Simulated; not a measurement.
## Run times of several calculations on Na2CO3

Cell: 12 atoms, space group C2/m, a = 5.165 Å, b = 5.165 Å, c = 6.045 Å, α = 99.74°, β = 99.74°, γ = 60.92°.

All runs are DFT with the program on 1 thread of Arm Neoverse V2 (aarch64; 8 cores open to the job, memory cap 2.5 GiB, no GPU), a shared host.

**Question.** Rank the runs by wall time, shortest first.
A. single point, PBE, 420 eV, 5×5×4 k-points, smearing 0.02 eV
B. single point at relaxed positions, r2SCAN, 500 eV, 5×5×4 k-points, smearing 0.02 eV
C. relaxation of the ions, PBE, 420 eV, 5×5×4 k-points, smearing 0.02 eV

**Answer.** A (15 s, 0.48 GiB), B (30 s, 0.78 GiB), C (66 s, 0.49 GiB).
